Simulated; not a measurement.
# HgSe (P1): convergence with k mesh

Aim: find how far k mesh must go before the results for HgSe settle, at PBE. This setting moves, with any that are tied to it; all else stays.

Program: an electronic-structure code. These are calculated values, not measurements. Logs are shortened: lines on timing, memory, paths and dates and some standing lists are left out, and cuts for length are marked.

## 1. The cell of the first run

The typed cell holds 2 atoms: a = 4.298 Å, b = 4.298 Å, c = 4.298 Å, α = 60.00°, β = 60.00°, γ = 60.00°.

The cell isn't the ideal one: atoms moved at random, drawn with an rms of 0.05 Å.

## 2. With k mesh 2 × 2 × 2

Input file input.yaml:

```yaml
crystal:
  lattice:
    - [0.0, 3.039, 3.039]
    - [3.039, 0.0, 3.039]
    - [3.039, 3.039, 0.0]
  atoms:
    - { symbol: Hg, position: [0.005278, -0.008252, 0.010927] }
    - { symbol: Se, position: [0.75446, 0.734836, 0.760528] }
hamiltonian:
  xc: pbe
  pseudopotentials: { kind: nc }
kpoints:
  mp_grid: { grid: [2, 2, 2] }
scf:
  occupations: { method: methfessel_paxton, width: 0.1 }
output:
  forces: true
  stress: true
  eigenvalues: true
```

Potentials or basis: NC.

Started as:

```sh
$ dft run input.yaml --threads 2 --pin off --max-ram 5632MiB --backend cpu --events-out ev --progress --plain --runs-dir out
```

Run time: 5.8 s. Hardware: 2 threads of Intel Xeon at 2.50GHz (Skylake/Cascade Lake), shared host; peak memory 0.37 GiB.

Results:

```
Free energy            : -7828.9745 eV
Pressure               : 9.2 GPa
Largest force          : 0.162 eV/Å
Band gap on the k mesh : none (metal or under the smearing width)
```

## 3. With k mesh 3 × 3 × 3

input.yaml, as its differences from that of step 2:

```diff
@@ -12,3 +12,3 @@
 kpoints:
-  mp_grid: { grid: [2, 2, 2] }
+  mp_grid: { grid: [3, 3, 3] }
 scf:
```

Potentials or basis: NC.

Started as:

```sh
$ dft run input.yaml --threads 2 --pin off --max-ram 5632MiB --backend cpu --events-out ev --progress --plain --runs-dir out
```

It took 9.9 s on 2 threads of Intel Xeon at 2.50GHz (Skylake/Cascade Lake), shared host; peak memory 0.37 GiB.

Results:

```
Free energy            : -7829.8721 eV
Pressure               : 6.0 GPa
Largest force          : 0.134 eV/Å
Band gap on the k mesh : none (metal or under the smearing width)
```

## 4. With k mesh 4 × 4 × 4

input.yaml, as its differences from that of step 3:

```diff
@@ -12,3 +12,3 @@
 kpoints:
-  mp_grid: { grid: [3, 3, 3] }
+  mp_grid: { grid: [4, 4, 4] }
 scf:
```

Started as:

```sh
$ dft run input.yaml --threads 2 --pin off --max-ram 5632MiB --backend cpu --events-out ev --progress --plain --runs-dir out
```

It took 19 s on 2 threads of Intel Xeon at 2.50GHz (Skylake/Cascade Lake), shared host; peak memory 0.42 GiB.

What came out:

| Item | Value |
| --- | --- |
| Free energy | -7830.0532 eV |
| Pressure | 5.1 GPa |
| Largest force | 0.128 eV/Å |
| Band gap on the k mesh | none (metal or under the smearing width) |

## 5. With k mesh 6 × 6 × 6

input.yaml, as its differences from that of step 4:

```diff
@@ -12,3 +12,3 @@
 kpoints:
-  mp_grid: { grid: [4, 4, 4] }
+  mp_grid: { grid: [6, 6, 6] }
 scf:
```

Started as:

```sh
$ dft run input.yaml --threads 2 --pin off --max-ram 5632MiB --backend cpu --events-out ev --progress --plain --runs-dir out
```

It took 55 s on 2 threads of Intel Xeon at 2.50GHz (Skylake/Cascade Lake), shared host; peak memory 0.62 GiB.

What came out:

* Free energy: -7830.1129 eV
* Pressure: 4.8 GPa
* Largest force: 0.125 eV/Å
* Band gap on the k mesh: none (metal or under the smearing width)

## 6. With k mesh 7 × 7 × 7

input.yaml, as its differences from that of step 5:

```diff
@@ -12,3 +12,3 @@
 kpoints:
-  mp_grid: { grid: [6, 6, 6] }
+  mp_grid: { grid: [7, 7, 7] }
 scf:
```

Potentials or basis: NC.

Started as:

```sh
$ dft run input.yaml --threads 2 --pin off --max-ram 5632MiB --backend cpu --events-out ev --progress --plain --runs-dir out
```

It took 74 s on 2 threads of Intel Xeon at 2.50GHz (Skylake/Cascade Lake), shared host; peak memory 0.79 GiB.

The run converged. Its results:

| Property | Result |
| --- | --- |
| Free energy | -7830.1177 eV |
| Pressure | 4.8 GPa |
| Largest force | 0.125 eV/Å |
| Band gap on the k mesh | none (metal or under the smearing width) |

## 7. With k mesh 9 × 9 × 9

input.yaml, as its differences from that of step 6:

```diff
@@ -12,3 +12,3 @@
 kpoints:
-  mp_grid: { grid: [7, 7, 7] }
+  mp_grid: { grid: [9, 9, 9] }
 scf:
```

Started as:

```sh
$ dft run input.yaml --threads 2 --pin off --max-ram 5632MiB --backend cpu --events-out ev --progress --plain --runs-dir out
```

Wall time 2.6 min (2 threads of Intel Xeon at 2.50GHz (Skylake/Cascade Lake), shared host); peak memory 1.3 GiB.

The run converged. Its results:

- Free energy: -7830.1203 eV
- Pressure: 4.8 GPa
- Largest force: 0.125 eV/Å
- Band gap on the k mesh: none (metal or under the smearing width)

## 8. With k mesh 10 × 10 × 10

input.yaml, as its differences from that of step 7:

```diff
@@ -12,3 +12,3 @@
 kpoints:
-  mp_grid: { grid: [9, 9, 9] }
+  mp_grid: { grid: [10, 10, 10] }
 scf:
```

Started as:

```sh
$ dft run input.yaml --threads 2 --pin off --max-ram 5632MiB --backend cpu --events-out ev --progress --plain --runs-dir out
```

Run time: 3 min. Hardware: 2 threads of Intel Xeon at 2.50GHz (Skylake/Cascade Lake), shared host; peak memory 1.7 GiB.

Results (log left out):

| Quantity | Value |
| --- | --- |
| Free energy | -7830.1207 eV |
| Pressure | 4.7 GPa |
| Largest force | 0.124 eV/Å |
| Band gap on the k mesh | none (metal or under the smearing width) |

## 9. With k mesh 12 × 12 × 12

input.yaml, as its differences from that of step 8:

```diff
@@ -12,3 +12,3 @@
 kpoints:
-  mp_grid: { grid: [10, 10, 10] }
+  mp_grid: { grid: [12, 12, 12] }
 scf:
```

Potentials or basis: NC.

Started as:

```sh
$ dft run input.yaml --threads 2 --pin off --max-ram 5632MiB --backend cpu --events-out ev --progress --plain --runs-dir out
```

Standard output:

```text
Warning: RAYON_NUM_THREADS=2 ignored (pool sized by the plan → 2); use --threads N
Engine: dft, x86_64-unknown-linux-gnu
Pseudopotentials: kind: nc
Pseudopotential: Hg, nc, valence charge 20, recommended cutoff 897.975746 eV (normal), Hg.nc.paw
Pseudopotential: Se, nc, valence charge 16, recommended cutoff 1170.089609 eV (normal), Se.nc.paw
Functional definition: PBE
  parameter kappa = 0.804
  parameter beta = 0.06672455060314922
  exchange = pbe_x(kappa = kappa, mu = beta*pi^2/3)
  correlation = pbe_c(beta = beta)
Crystal: 2 atoms, lattice volume = 56.133 Å³
Basis set: ecut = 1170.089609 eV, 5029 PW (Γ), exchange–correlation on 96×96×96 points (8 copies of the dense FFT grid, shifted against one another)
Bands: 22, of which v1, the nominal top of the filled ones, is band 18 counted from 1 (17 counted from 0)
Symmetry: 1 space group operations
Space group: P1 (ITA 1), of the structure as read, at distance tolerance 3.8e-5 Å
k-points: 868 of 1728 (time reversal used)
Non-local potential: Hg, projectors of the file, l = 0: 2, l = 1: 2, l = 2: 2, l = 3: 1
Non-local potential: Se, projectors of the file, l = 0: 2, l = 1: 2, l = 2: 2
Initial density: superposition of atomic densities (chi_scale 0.1, normalization cell, long waves kept (reshape's long-wave potential 0.00 eV rms))
Initial wavefunctions: pseudopotential atomic-orbital guess
Functional: x = pbe(κ = 0.804, μ = 0.2195149727645171), c = pbe(β = 0.06672455060314922)
SCF iter   1: F=—  HF=-7830.353887 eV  |F-HF|=—  |Δ(HF+E_count)|=         —  Δρ=3.82e-2  dr2=6.39e-1  ethr=3.10e-3  ⟨swp⟩=7.2  Hψ=103060  notcnv=0
preconditioner: auto → none  [insulator: Δε(μ)=0.332 eV  Ē_g=11.556 eV  σ=0.100 eV  W_gap=0.50  n_scr=14 (ndim 8)  ℏωp=21.0 eV  f_vac=0.176  D(μ)=0.08/eV (n_scr^D=0)  ε∞_Penn≈4.3]
SCF iter   2: F=—  HF=-7830.148665 eV  |F-HF|=—  |Δ(HF+E_count)|=   2.05e-1  S|Δr|=    0.00e0  Δρ=1.25e-2  dr2=9.46e-2  ethr=1.78e-3  ⟨swp⟩=4.0  Hψ=50198  notcnv=0
SCF iter   3: F=—  HF=-7830.122991 eV  |F-HF|=—  |Δ(HF+E_count)|=   2.57e-2  S|Δr|=    0.00e0  Δρ=6.90e-3  dr2=1.17e-2  ethr=2.63e-4  ⟨swp⟩=2.1  Hψ=34928  notcnv=0
SCF iter   4: F=—  HF=-7830.121191 eV  |F-HF|=—  |Δ(HF+E_count)|=   1.80e-3  S|Δr|=    0.00e0  Δρ=1.62e-3  dr2=5.78e-4  ethr=3.26e-5  ⟨swp⟩=2.5  Hψ=32293  notcnv=0
SCF iter   5: F=—  HF=-7830.121197 eV  |F-HF|=—  |Δ(HF+E_count)|=   6.23e-6  S|Δr|=    0.00e0  Δρ=3.51e-4  dr2=1.93e-5  ethr=1.61e-6  ⟨swp⟩=2.1  Hψ=30394  notcnv=0
SCF iter   6: F=—  HF=-7830.120979 eV  |F-HF|=—  |Δ(HF+E_count)|=   2.18e-4  S|Δr|=    0.00e0  Δρ=4.41e-5  dr2=3.68e-7  ethr=5.37e-8  ⟨swp⟩=2.5  Hψ=31583  notcnv=0
SCF iter   7: F=-7830.120980 eV  HF=-7830.120980 eV  |F-HF|=2.09e-9  |Δ(HF+E_count)|=   3.87e-7  S|Δr|=    0.00e0  Δρ=6.09e-6  dr2=1.19e-8  ethr=2.78e-10  ⟨swp⟩=9.7  Hψ=116904  notcnv=0
SCF 1 converged in 7 iterations: F = -7830.120980 eV  dr2 = 1.19e-8
SCF converged after 7 iterations
Stability not checked: this state was not tested for a lower state beside it, because cold or Methfessel-Paxton smearing, or corrected tetrahedra, fill the levels in a way that the test cannot read (fill_not_monotonic; see scf.lower_state_search)
Free energy (F): -7830.120980 eV
Harris-Foulkes:  -7830.120980 eV  (|F-HF|=2.09e-9)
Internal energy: -7830.121084 eV  (E = F + TS)
E sigma→0 (E₀):  -7830.121006 eV
Entropy (-TS):   0.000104 eV (0.052 meV/atom)
Fermi energy:    9.157602 eV
Step filling:    the computed levels leave a gap of 0.0004 eV = 0.0 smearing widths at the electron count; against every level under it full and every level over it empty, smearing changes F+E_penalty+E_count by +0.045 meV and its σ→0 estimate by +0.019 meV
--- Per-component energies (eV) ---
  E_band       = -860.901719
  E_kinetic    = 3429.890683
  E_local      = -6999.055227  (includes V_loc(G=0)·N_el)
  E_nonlocal   = -1082.888592
  E_hartree    = 2402.730390
  E_xc         = -1410.212183
  E_vxc        = -1014.303201  (∫ρ·V_xc dr)
  E_ewald      = -4170.586156
  E_smearing   = 0.000104  (= −TS)
  E_closure    = 0.000000  (closes the sum)
  Σ components = -7830.120980   (vs F -7830.120980, Δ=0.00e0)
--- Forces (eV/Å), atoms counted from 1 ---
  atom   1  Hg    -0.08536353    -0.00548104    -0.09038065
  atom   2  Se     0.08537779     0.00548114     0.09039589
  max |Σ_I F_I| component: 1.52e-5 eV/Å
--- Stress (GPa, compression-positive) ---
        4.744030      -0.440523      -0.038816
       -0.440523       4.758109      -0.416179
       -0.038816      -0.416179       4.742328
  P = ⅓ Tr σ = 4.7482 GPa (47.482 kbar)
--- Band table (eV; the first three rows and the last of 868) ---
  k-point 0: bands = ["-105.3809", "-53.7657", "-53.7614", "-53.7563", "-38.4237", "-38.4218", "-38.4133", "-38.4090", "-38.4087", "-4.3305", "1.9390", "1.9685", "2.0117", "2.7224", "2.7230", "8.2152", "9.1495", "9.1530", "9.1535", "14.6397", "14.6563", "14.6745"]
  k-point 1: bands = ["-105.3809", "-53.7657", "-53.7614", "-53.7563", "-38.4237", "-38.4218", "-38.4133", "-38.4090", "-38.4087", "-4.3000", "1.9531", "1.9809", "2.0250", "2.7208", "2.7218", "7.7188", "9.0711", "9.0804", "9.5248", "14.4438", "14.7404", "14.7805"]
  k-point 2: bands = ["-105.3809", "-53.7657", "-53.7615", "-53.7564", "-38.4237", "-38.4218", "-38.4133", "-38.4090", "-38.4087", "-4.2154", "1.9937", "2.0237", "2.0632", "2.7186", "2.7216", "6.8505", "8.8689", "8.8967", "9.9820", "14.2638", "14.9729", "15.0462"]
  k-point 867: bands = ["-105.3809", "-53.7657", "-53.7615", "-53.7567", "-38.4237", "-38.4218", "-38.4133", "-38.4091", "-38.4087", "-3.8610", "2.1066", "2.1177", "2.7710", "2.7797", "3.0713", "3.7037", "8.1870", "8.2312", "10.2071", "15.3509", "15.4418", "16.1186"]
```

Wall time 4.8 min (2 threads of Intel Xeon at 2.50GHz (Skylake/Cascade Lake), shared host); peak memory 2.6 GiB.

What came out:

```yaml
Free_energy: -7830.1210 eV
Pressure: 4.7 GPa
Largest_force: 0.124 eV/Å
Band_gap_on_the_k_mesh: none (metal or under the smearing width)
```

## 10. The series at a glance

```csv
k mesh,"energy less the tightest run, at zero smearing (meV/atom)",pressure (GPa),largest force (eV/Å),SCF cycles,CPU time (s),peak memory (GiB)
2 × 2 × 2,574.42,9.21,0.162,8,5.3,0.37
3 × 3 × 3,124.78,5.95,0.134,7,10,0.37
4 × 4 × 4,34.05,5.13,0.128,7,22,0.42
6 × 6 × 6,4.11,4.80,0.125,7,68,0.62
7 × 7 × 7,1.67,4.77,0.125,7,110,0.79
9 × 9 × 9,0.30,4.75,0.125,7,230,1.3
10 × 10 × 10,0.13,4.75,0.124,7,300,1.7
12 × 12 × 12,0.00,4.75,0.124,7,530,2.6
```

Against the tightest run, the energy stays within 1 meV/atom from 9 × 9 × 9 on; the pressure stays within 0.1 GPa from 6 × 6 × 6 on; the largest force stays within 0.005 eV/Å from 4 × 4 × 4 on. Meshes of other sizes hit other points, so gaps and Fermi surfaces needn't settle smoothly. The tightest run that finished is the yardstick and may itself not be fully converged.
